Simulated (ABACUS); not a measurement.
# PtS (P4_2/mmc) in ABACUS: single point with r2SCAN

Aim: the single point of PtS with r2SCAN.

Program: ABACUS 3.10.1. These are calculated values, not measurements. Logs are shortened: lines on timing, memory, paths and dates and some standing lists are left out, and cuts for length are marked.

## Step 1: The crystal as given

The structure is tetragonal, space group P4_2/mmc (No. 131). The conventional cell has a = 3.494 Å, b = 3.494 Å, c = 6.116 Å, α = 90.00°, β = 90.00°, γ = 90.00°. Pt (site symmetry mmm) is surrounded by 4 S at 2.32 Å. Around S (site symmetry -4m2) lie 4 Pt at 2.32 Å.

The cell comes from a database or a generator and needn't be the stable form of this composition.

## Step 2: Single point, r2SCAN

run_abacus.py reads:

```python
"""ABACUS run from a structure file: ASE reads it, the script writes STRU, KPT and INPUT."""
import re
import subprocess
from ase.io import read
from ase.units import Bohr

atoms = read("PtS.xyz")
atoms = atoms[(-atoms.numbers).argsort(kind="stable")]  # ABACUS lists atoms element by element
pseudo = {'Pt': 'Pt_ONCV_PBE-1.2.upf', 'S': 'S_ONCV_PBE-1.2.upf'}
orbital = {}
magmoms = None
kmesh = [5, 5, 3]
params = {
    'suffix': 'PtS',
    'calculation': 'scf',
    'basis_type': 'pw',
    'pseudo_dir': './',
    'symmetry': 1,
    'dft_functional': 'MGGA_X_R2SCAN+MGGA_C_R2SCAN',
    'ecutwfc': 97,
    'pseudo_rcut': 7,
    'nspin': 1,
    'nbands': 35,
    'ks_solver': 'dav',
    'smearing_method': 'fd',
    'smearing_sigma': 0.00367493,
    'scf_thr': 1e-08,
    'scf_nmax': 100,
    'mixing_type': 'broyden',
    'mixing_beta': 0.7,
    'cal_force': 1,
    'cal_stress': 1,
    'mixing_tau': 1,
    'out_chg': 1,
    'kpar': 4,
}

symbols = atoms.get_chemical_symbols()
elements = list(dict.fromkeys(symbols))
lines = ["ATOMIC_SPECIES"] + [f"{e} {atoms.get_masses()[symbols.index(e)]:.4f} {pseudo[e]}" for e in elements]
if orbital:
    lines += ["", "NUMERICAL_ORBITAL"] + [orbital[e] for e in elements]
lines += ["", "LATTICE_CONSTANT", f"{1 / Bohr:.10f}", "", "LATTICE_VECTORS"]
lines += [" ".join(f"{x:.10f}" for x in v) for v in atoms.cell]
lines += ["", "ATOMIC_POSITIONS", "Direct"]
for e in elements:
    lines += ["", e, "0.0", str(symbols.count(e))]
    for i, p in enumerate(atoms.get_scaled_positions(wrap=False)):
        if symbols[i] == e:
            mag = "" if magmoms is None else " mag " + " ".join(str(x) for x in (magmoms[i] if isinstance(magmoms[i], list) else [magmoms[i]]))
            lines.append(" ".join(f"{x:.10f}" for x in p) + " 1 1 1" + mag)
open("STRU", "w").write("\n".join(lines) + "\n")
open("KPT", "w").write("K_POINTS\n0\nGamma\n%d %d %d 0 0 0\n" % tuple(kmesh))
open("INPUT", "w").write("INPUT_PARAMETERS\n" + "".join(f"{k:<20s}{v}\n" for k, v in params.items()))

done = subprocess.run(['mpirun', '-np', '4', 'abacus'])
if done.returncode:
    raise SystemExit(done.returncode)
log = open("OUT.PtS/running_scf.log").read()
print("final energy (eV):", re.findall(r"FINAL_ETOT_IS (\S+)", log))
```

PtS.xyz reads:

```xyz
4
Lattice="3.4944617300 0.0000000000 0.0000000000 0.0000000000 3.4944617300 0.0000000000 0.0000000000 0.0000000000 6.1162938900" Properties=species:S:1:pos:R:3 pbc="T T T"
Pt     0.0000000000      1.7472308650      0.0000000000
Pt     1.7472308650      0.0000000000      3.0581469450
S      0.0000000000      0.0000000000      1.5290734725
S      0.0000000000      0.0000000000      4.5872204175
```

Potentials or basis: SG15 ONCV 1.2 PBE, plane waves.

On the command line:

```sh
OMP_NUM_THREADS=1 python run_abacus.py > log
```

running log:

```text
ABACUS v3.10.1

               Atomic-orbital Based Ab-initio Computation at UStc

 ------------------------------------------------------------------------------------

 READING GENERAL INFORMATION
                           global_out_dir = OUT.PtS/
                           global_in_card = INPUT
                               pseudo_dir = ./
                              orbital_dir =
                                    DSIZE = 4
                                    GSIZE = 1

 READING UNITCELL INFORMATION
                                    ntype = 2
                  lattice constant (Bohr) = 1.88973
              lattice constant (Angstrom) = 1

 READING ATOM TYPE 1
                               atom label = Pt
                      L=0, number of zeta = 1
                      L=1, number of zeta = 1
                      L=2, number of zeta = 1
             number of atom for this type = 2

 READING ATOM TYPE 2
                               atom label = S
                      L=0, number of zeta = 1
                      L=1, number of zeta = 1
                      L=2, number of zeta = 1
             number of atom for this type = 2

                        TOTAL ATOM NUMBER = 4
DIRECT COORDINATES
    atom                   x                   y                   z     mag                  vx                  vy                  vz
taud_Pt1            0.0000000000        0.5000000000        0.0000000000  0.0000        0.0000000000        0.0000000000        0.0000000000
taud_Pt2            0.5000000000        0.0000000000        0.5000000000  0.0000        0.0000000000        0.0000000000        0.0000000000
taud_S1            0.0000000000        0.0000000000        0.2500000000  0.0000        0.0000000000        0.0000000000        0.0000000000
taud_S2            0.0000000000        0.0000000000        0.7500000000  0.0000        0.0000000000        0.0000000000        0.0000000000

                          Volume (Bohr^3) = 504.017
                             Volume (A^3) = 74.6876

 Lattice vectors: (Cartesian coordinate: in unit of a_0)
             +3.49446                  +0                  +0
                   +0            +3.49446                  +0
                   +0                  +0            +6.11629
 Reciprocal vectors: (Cartesian coordinate: in unit of 2 pi/a_0)
            +0.286167                  -0                  +0
                   -0           +0.286167                  -0
                   +0                  -0           +0.163498
 The esolver type has been set to : ksdft_pw

                PAO radial cut off (Bohr) = 7

 Read in pseudopotential file is Pt_ONCV_PBE-1.2.upf
                     pseudopotential type = NC
          exchange-correlation functional = PBE
                 nonlocal core correction = 0
                        valence electrons = 18
                                     lmax = 3
                           number of zeta = 0
                     number of projectors = 8
                           L of projector = 0
                           L of projector = 0
                           L of projector = 1
                           L of projector = 1
                           L of projector = 2
                           L of projector = 2
                           L of projector = 3
                           L of projector = 3
 XC functional updated to : MGGA_X_R2SCAN+MGGA_C_R2SCAN
          exchange-correlation functional = MGGA_X_R2SCAN+MGGA_C_R2SCAN
                PAO radial cut off (Bohr) = 7

 Read in pseudopotential file is S_ONCV_PBE-1.2.upf
                     pseudopotential type = NC
          exchange-correlation functional = PBE
                 nonlocal core correction = 0
                        valence electrons = 6
                                     lmax = 1
                           number of zeta = 0
                     number of projectors = 4
                           L of projector = 0
                           L of projector = 0
                           L of projector = 1
                           L of projector = 1
 XC functional updated to : MGGA_X_R2SCAN+MGGA_C_R2SCAN
          exchange-correlation functional = MGGA_X_R2SCAN+MGGA_C_R2SCAN
     initial pseudo atomic orbital number = 0

 SETUP THE ELECTRONS NUMBER
            electron number of element Pt = 18
      total electron number of element Pt = 36
             electron number of element S = 6
       total electron number of element S = 12
            AUTOSET number of electrons:  = 48
                           occupied bands = 24
                                   NBANDS = 35
                                   NLOCAL = 36

%%%%%%%%%%%%%%%%%%%%%%%%%%%%%%%%%%%%%%%%%%%%%%%%%%%%%%%%%%%%%%%%%%%%%%%%%%%%%%%%%%%%%%%%%%%%%%%%%%%%%%%%%%
 Warning: the number of valence electrons in pseudopotential > 10 for Pt: [Xe] 4f14 5d9 6s1
 Pseudopotentials with additional electrons can yield (more) accurate outcomes, but may be less efficient.
 If you're confident that your chosen pseudopotential is appropriate, you can safely ignore this warning.
%%%%%%%%%%%%%%%%%%%%%%%%%%%%%%%%%%%%%%%%%%%%%%%%%%%%%%%%%%%%%%%%%%%%%%%%%%%%%%%%%%%%%%%%%%%%%%%%%%%%%%%%%%

 SETUP THE PLANE WAVE BASIS
 energy cutoff for charge/potential (unit:Ry) = 388
[... 55 lines left out ...]
                                       C4 = 0
                                       C6 = 0
                                       S1 = 3
                                       S3 = 0
                                       S4 = 0
                                       S6 = 0
                              POINT GROUP = D_2h
               POINT GROUP IN SPACE GROUP = D_4h

 SETUP K-POINTS
                                    nspin = 1
                   Input type of k points = Monkhorst-Pack(Gamma)
                                   nkstot = 75
                       right hand lattice = 1
(for reciprocal lattice: )
                             BRAVAIS TYPE = 5
                     BRAVAIS LATTICE NAME = 05. Tetrogonal P (simple)
                                    ibrav = 5
                       right hand lattice = 1
(for k-lattice: )
                             BRAVAIS TYPE = 5
                     BRAVAIS LATTICE NAME = 05. Tetrogonal P (simple)
                                    ibrav = 5
                       right hand lattice = 1
                        ROTATION MATRICES = 16
                               nkstot_ibz = 12
K-POINTS REDUCTION ACCORDING TO SYMMETRY
     IBZ    DIRECT_X    DIRECT_Y    DIRECT_Z  WEIGHT  ibz2bz
       1  0.00000000  0.00000000  0.00000000  0.0133       0
       2  0.20000000  0.00000000  0.00000000  0.0533       1
       3  0.40000000  0.00000000  0.00000000  0.0533       2
       4  0.20000000  0.20000000  0.00000000  0.0533       6
       5  0.40000000  0.20000000  0.00000000  0.1067       7
       6  0.40000000  0.40000000  0.00000000  0.0533      12
       7  0.00000000  0.00000000  0.33333333  0.0267      25
       8  0.20000000  0.00000000  0.33333333  0.1067      26
       9  0.40000000  0.00000000  0.33333333  0.1067      27
      10  0.20000000  0.20000000  0.33333333  0.1067      31
      11  0.40000000  0.20000000  0.33333333  0.2133      32
      12  0.40000000  0.40000000  0.33333333  0.1067      37

                               nkstot now = 12
[... K-POINTS DIRECT COORDINATES: 12 rows ...]

           k-point number in this process = 3
       minimum distributed K point number = 3
[... stars of the k points ...]

[... K-POINTS CARTESIAN COORDINATES: 3 rows ...]

[... K-POINTS DIRECT COORDINATES: 3 rows ...]

 SETUP PLANE WAVES FOR WAVE FUNCTIONS
     energy cutoff for wavefunc (unit:Ry) = 97
              fft grid for wave functions = [ 45, 45, 75 ]
                    number of plane waves = 9089
                         number of sticks = 357

 PARALLEL PW FOR WAVE FUNCTIONS
     PROC   COLUMNS(POT)             PW
        1            357           9089
 --------------- sum -------------------
        1            357           9089

 SETUP NONLOCAL PSEUDOPOTENTIALS IN PLANE WAVE BASIS
 Pt non-local projectors:
 projector 1 L=0
 projector 2 L=0
 projector 3 L=1
 projector 4 L=1
 projector 5 L=2
 projector 6 L=2
 projector 7 L=3
 projector 8 L=3
 S non-local projectors:
 projector 1 L=0
 projector 2 L=0
 projector 3 L=1
 projector 4 L=1
      TOTAL NUMBER OF NONLOCAL PROJECTORS = 80

 Init Non-Local PseudoPotential table :
 Init Non-Local-Pseudopotential done.

                                     npwx = 8137

 -------------------------------------------
 SELF-CONSISTENT
 -------------------------------------------
                                 init_chg = atomic

 PW ALGORITHM --------------- ION=   1  ELEC=   1--------------------------------

 Notice: Threshold on eigenvalues was too large.
 hsover_error=0.48 > DRHO=0.0872018
 Origin diag ethr = 0.01
 New diag ethr = 0.00018167

 Density error is 0.0882348362003
                          Error Threshold = 0.000181670432444
----------------------------------------------------------
     Energy           Rydberg                 eV
----------------------------------------------------------
 E_KohnSham     -526.2347457928      -7159.7910283642
 E_Harris       -522.7675777106      -7112.6177865219
 E_Fermi        0.8767999023         11.9294746774
----------------------------------------------------------
[... 63 lines left out ...]
 Density error is 6.99061712358e-09
                          Error Threshold = 4.77711320221e-10
----------------------------------------------------------
     Energy           Rydberg                 eV
----------------------------------------------------------
 E_KohnSham     -526.2931310160      -7160.5854000780
 E_KS(sigma->0) -526.2931309834      -7160.5853996341
 E_Harris       -526.2923153875      -7160.5743028833
 E_band         -46.7516500972       -636.0888322247
 E_one_elec     -242.0397903085      -3293.1202909206
 E_Hartree      135.7695484893       1847.2394743413
 E_xc           -55.6491778118       -757.1459072555
 E_Ewald        -364.3737113197      -4957.5586753553
 E_entropy(-TS) -0.0000000653        -0.0000008879
 E_descf        0.0000000000         0.0000000000
 E_exx          0.0000000000         0.0000000000
 E_Fermi        0.9040155664         12.2997627833
----------------------------------------------------------

 charge density convergence is achieved
 final etot is -7160.5854001 eV
 EFERMI = 12.299762783 eV

 STATE ENERGY(eV) AND OCCUPATIONS    NSPIN == 1
 1/3 kpoint (Cartesian) = 0.0000 0.0000 0.0000 (8137 pws)
       1       -89.0339      0.0266667
       2       -89.0337      0.0266667
       3       -42.3668      0.0266667
       4       -42.3667      0.0266667
       5       -42.2850      0.0266667
       6       -42.2742      0.0266667
[... 101 lines left out ...]
      34        23.2045        0.00000
      35        23.6170        0.00000

------------------------------------------------------------------------------------------
 TOTAL-FORCE (eV/Angstrom)
------------------------------------------------------------------------------------------
                       Pt1         0.0000000000         0.0000000000         0.0000000000
                       Pt2         0.0000000000         0.0000000000         0.0000000000
                        S1         0.0000000000         0.0000000000         0.0000000000
                        S2         0.0000000000         0.0000000000         0.0000000000
------------------------------------------------------------------------------------------

----------------------------------------------------------------
 TOTAL-STRESS (KBAR)
----------------------------------------------------------------
        -1.6255931595        -0.0000000000         0.0000000000
        -0.0000000000        -1.6255931595         0.0000000000
         0.0000000000         0.0000000000        -2.2528183863
----------------------------------------------------------------
 TOTAL-PRESSURE: -1.834668 KBAR

 --------------------------------------------
 !FINAL_ETOT_IS -7160.5854000780154820 eV
 --------------------------------------------
```

It took 43 s on 4 MPI ranks of AMD EPYC 7R43 (Zen 3), shared host; peak memory 0.8 GiB.

What came out:

* Free energy: -7160.5854 eV
* Pressure: -0.2 GPa
* Band gap on the k mesh: 1.21 eV, direct

Caveat: the potentials were made for another functional, which shifts forces and pressure; spin-orbit coupling is left out, which moves the levels of the heavy elements; an odd mesh through Γ misses points on the zone boundary, where band edges often lie.
